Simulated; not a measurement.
## How the vibrations of AlIr change with volume

The calculation used an electronic-structure code, DFT PBE, scalar-relativistic, plane waves, PAW. Cutoff 420 eV, 14×14×14 k-points (Γ-centred), Fermi-Dirac smearing of 0.15 eV. No spin polarisation. Phonons by linear response, acoustic sum rule imposed.

The cell, relaxed at this level:
Space group Pm-3m (No. 221). a = 3.017 Å, b = 3.017 Å, c = 3.017 Å, α = 90.00°, β = 90.00°, γ = 90.00°
```
atom site symmetry x y z
  Al    1a m-3m  0.0000  0.0000  0.0000
  Ir    1b m-3m  0.5000  0.5000  0.5000
```

In a metal, frequencies depend on the k mesh and the smearing, soft modes most. Spin–orbit coupling is left out, which can shift energies with elements as heavy as these.

Cells at 0.98 and 1.02 times the equilibrium volume were relaxed in shape and atoms as far as symmetry leaves them free; γ = −d ln ν / d ln V, modes matched by rank.

Question: Give the optical frequencies at Γ (cm⁻¹) at the three volumes and the mode Grüneisen parameters.

Answer:
```csv
0.98 V,V,1.02 V,γ,degeneracy
292,278,264,2.45,3
```

Question: What pressures hold the two strained cells, and what bulk modulus follows?

Answer: 4.82 GPa at 0.98 V and -4.31 GPa at 1.02 V, so B = −dP/d ln V ≈ 228 GPa.

Wall-clock times, where recorded: PBE single point (2 runs, 2 atoms), 1.5 s each; PBE cell relaxation (2 atoms), 8.3 s; PBE phonon run (3 runs), 16 to 18 s each. They ran on one thread (processor not recorded). This isn't a like-for-like benchmark. The program was a development build.
